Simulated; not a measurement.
**Relaxing thallium (hcp)**

Computed with DFT, PBEsol, plane waves (420 eV) with PAW, scalar-relativistic. (PAW data from PBE, frozen cores regenerated.)

k-point mesh 11×11×6, Fermi-Dirac smearing 0.1 eV, no spin polarisation. Cell and atoms relax.

Starting structure:

```yaml
crystal:
  lattice:
    - [3.4380020186, 0.0, 0.0]
    - [-1.7190010093, 2.9773970864, 0.0]
    - [0.0, 0.0, 5.478]
  atoms:
    - { symbol: Tl, position: [0.3333333333, 0.6666666667, 0.25] }
    - { symbol: Tl, position: [0.6666666667, 0.3333333333, 0.75] }
hamiltonian:
  xc: pbesol
  pseudopotentials:
    kind: paw
    paw:
      Tl: "pseudopotentials/Tl.paw"
basis:
  ecutwfc: 420
  fft_grid_basis: typed
kpoints:
  mp_grid: { grid: [11, 11, 6], shift: [0, 0, 0] }
magnetization:
  spin_polarized: false
scf:
  occupations: { method: fermi_dirac, width: 0.1 }
relax:
  max_steps: 60
  f_tol: 0.01
  cell: {}
```

Problem. What cell does the relaxation end in?

Solution. P6_3/mmc with a = 3.459 Å, c = 5.518 Å (c/a = 1.595); 28.59 Å³ per atom against 28.04 at the start (2.0 %).

Problem. How much energy does the relaxation gain?

Solution. 1.3 meV per atom.

Path of the relaxation (the plane waves are chosen anew near the end, which can shift the energy a little):

| step | E − E(final) (meV/atom) | V (Å³/atom) | P (GPa) | max force (eV/Å) |
| --- | --- | --- | --- | --- |
| 0 | 1.31 | 28.037 | 0.76 | 0.000 |
| 1 | 0.15 | 28.554 | 0.05 | 0.000 |
| 2 | 0.15 | 28.594 | 0.00 | 0.000 |
| 3 | 0.00 | 28.594 | 0.00 | 0.000 |

Time and hardware: a run of the PBEsol relaxation behind this (2 atoms in its input) took 1.6 s of wall time on 4 threads (processor not recorded). The program was a development build.
